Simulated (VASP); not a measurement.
# SiC (Moissanite 3C) (F-43m) in VASP: notebook, part 8 of 8

VASP 6.6.1.

### 111 Equation of state, r2SCAN, 10.04 Å³/atom

INCAR

```
PREC = Accurate
ENCUT = 460
EDIFF = 1E-7
ISMEAR = 0
SIGMA = 0.05
LREAL = F
LASPH = T
NELM = 100
ALGO = Normal
ISIF = 2
LWAVE = F
LCHARG = F
METAGGA = R2SCAN
LMIXTAU = T
ADDGRID = F
```

KPOINTS

```
Automatic mesh
0
Gamma
  13 13 13
```

POSCAR

```
SiC
1.0
    0.0000000000      2.1569883941      2.1569883941
    2.1569883941      0.0000000000      2.1569883941
    2.1569883941      2.1569883941      0.0000000000
Si C
1 1
Direct
    0.0000000000      0.0000000000      0.0000000000
    0.7500000000      0.7500000000      0.7500000000
```

Potentials or basis: VASP PAW PBE potentials, release 64 (Si, C).

The run is started by

```sh
$ cat potpaw_PBE.64/Si/POTCAR potpaw_PBE.64/C/POTCAR > POTCAR
$ mpirun -np 1 vasp_std > vasp.out
```

It took 28 s on 1 thread of Intel Xeon 6975P-C (Granite Rapids), shared host; peak memory 0.14 GiB.

The run converged, but some of its settings lie outside the range that counts as converged, so its numbers aren't taken as properties of the crystal.

Results:

```
Free energy            : -19.3171 eV
Pressure               : 6.8 GPa
Band gap on the k mesh : 1.78 eV, indirect (least direct gap 5.14 eV)
```

Caveat: the cutoff is under 1.25 times the usual one of these potentials, so pressure, stress and relaxed cells hold a basis-set (Pulay) error; the PAW data sets were made with another functional, which shifts forces and pressure a little; an odd mesh through Γ misses points on the zone boundary, where band edges often lie.

### 112 Equation of state, r2SCAN, 10.66 Å³/atom

INCAR is that of step 111.

KPOINTS is that of step 111.

POSCAR

```
SiC
1.0
    0.0000000000      2.2005756606      2.2005756606
    2.2005756606      0.0000000000      2.2005756606
    2.2005756606      2.2005756606      0.0000000000
Si C
1 1
Direct
    0.0000000000      0.0000000000      0.0000000000
    0.7500000000      0.7500000000      0.7500000000
```

The run is started by

```sh
$ cat potpaw_PBE.64/Si/POTCAR potpaw_PBE.64/C/POTCAR > POTCAR
$ mpirun -np 1 vasp_std > vasp.out
```

Run time: 26 s. Hardware: 1 thread of Intel Xeon 6975P-C (Granite Rapids), shared host; peak memory 0.14 GiB.

The run converged, but some of its settings lie outside the range that counts as converged, so its numbers aren't taken as properties of the crystal.

Results:

| Quantity | Value |
| --- | --- |
| Free energy | -19.3155 eV |
| Pressure | -6.8 GPa |
| Band gap on the k mesh | 1.81 eV, indirect (least direct gap 5.06 eV) |

Caveat: the cutoff is under 1.25 times the usual one of these potentials, so pressure, stress and relaxed cells hold a basis-set (Pulay) error; the PAW data sets were made with another functional, which shifts forces and pressure a little; an odd mesh through Γ misses points on the zone boundary, where band edges often lie.

### 113 Against experiment

Step 2. A measured gap of SiC is 2.4 eV (indirect; quoted in “Insight into the structural, elastic and electronic properties of a new orthorhombic 6O-SiC polytype”, 2020, pmc:7200658); the calculated 2.24 eV misses it by -0.16 eV. The value is that of G0W0 on PBE, without temperature or zero-point motion.
